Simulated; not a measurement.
## LiPd: frozen-core PAW against all-electron methods

```
Li Pd
1.0
     2.75759    0.00000    0.00000
    -1.37880    2.38815    0.00000
     0.00000    0.00000    4.07866
Li Pd
1 1
Cartesian
  0.0000 0.0000 0.0000
  0.0000 1.5921 2.0393
```

Atom numbers follow the list: Li1, Pd2.

Structure from Materials Project entry mp-2744 (possibly hypothetical), not relaxed further. The listed cell was then made from it by scaling, straining or moving an atom.

Spin polarisation is left out, and whether a magnetic state lies lower isn't shown here.

Methods: DFT, r2SCAN, PAW with the program's default frozen-core files, scalar-relativistic; DFT, r2SCAN, all-electron LAPW, scalar-relativistic.

For PAW: a Γ-centred 15×15×9 k mesh, Fermi–Dirac smearing of 0.05 eV, cutoff 500 eV, no spin polarisation; the PAW files were made with PBE, and the program remakes their frozen cores for this functional. LAPW targets a basis error of 1 meV/atom. The runs share mesh, smearing and spin set-up. Plane-wave (PAW) pressures include the program's estimate of the Pulay term.

Stress and pressure are positive in compression.

The change that made this cell: volume scaled by 0.98.

PAW results:

```json
{"quantity": "pressure (GPa)", "PAW": "1.89"}
{"quantity": "stress xx (GPa)", "PAW": "1.83"}
{"quantity": "stress zz (GPa)", "PAW": "1.99"}
```

**Question.** What does full-potential LAPW give for the same quantities?

**Answer.** 
```
       quantity  LAPW
 pressure (GPa)  1.88
stress xx (GPa)  1.83
stress zz (GPa)  1.98
```

Of two timed runs behind this (inputs of 2 atoms), the shorter took 20 s of wall time and the longer 42 s, on one thread (processor not recorded). Launch command: `dft run input.yaml --threads 1 --pin off --max-ram 2048MiB --backend cpu --events-out ev --progress --plain --runs-dir out`. The program was a development build.
